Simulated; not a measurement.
**How the vibrations of HfIr3 change with volume**

These are results of DFT LDA, scalar-relativistic, plane waves, PAW, not measurements. Plane waves to 420 eV; Γ-centred k mesh 12×12×12; Fermi-Dirac smearing of 0.15 eV. No spin polarisation. Phonons by linear response, acoustic sum rule imposed.

The cell, relaxed at this level:
```cif
data_structure
_symmetry_space_group_name_H-M 'Pm-3m'
_symmetry_Int_Tables_number 221
_cell_length_a 3.9009
_cell_length_b 3.9009
_cell_length_c 3.9009
_cell_angle_alpha 90.000
_cell_angle_beta 90.000
_cell_angle_gamma 90.000
_cell_volume 59.36
loop_
_atom_site_label
_atom_site_type_symbol
_atom_site_symmetry_multiplicity
_atom_site_Wyckoff_symbol
_atom_site_fract_x
_atom_site_fract_y
_atom_site_fract_z
_atom_site_occupancy
Hf1 Hf 1 a 0.00000 0.00000 0.00000 1
Ir1 Ir 3 c 0.00000 0.50000 0.50000 1
```

In a metal, frequencies depend on the k mesh and the smearing, soft modes most. Spin–orbit coupling is left out, which can shift energies with elements as heavy as these.

Cells at 0.98 and 1.02 times the equilibrium volume were relaxed in shape and atoms as far as symmetry leaves them free; γ = −d ln ν / d ln V, modes matched by rank.

(1) Give the optical frequencies at Γ (cm⁻¹) at the three volumes and the mode Grüneisen parameters.

(2) What pressures hold the two strained cells, and what bulk modulus follows?

## Answers

(1)
```csv
0.98 V,V,1.02 V,γ,degeneracy
143,136,129,2.57,3
151,144,138,2.34,3
192,182,172,2.73,3
```

(2) 6.79 GPa at 0.98 V and -6.06 GPa at 1.02 V, so B = −dP/d ln V ≈ 321 GPa.

Wall times, where recorded: LDA single point (2 runs, 4 atoms), 13 to 15 s each; LDA cell relaxation (4 atoms), 44 s; LDA phonon run (3 runs), 10 to 16 min each. They ran on one thread of Arm Neoverse V1 or Arm Neoverse V2. Launch command: `dft run input.yaml --threads 1 --pin off --max-ram 3072MiB --backend cpu --events-out ev --progress --plain --runs-dir out`. The times give a sense of scale, and aren't a controlled comparison. The hosts were shared, and the program was a development build.
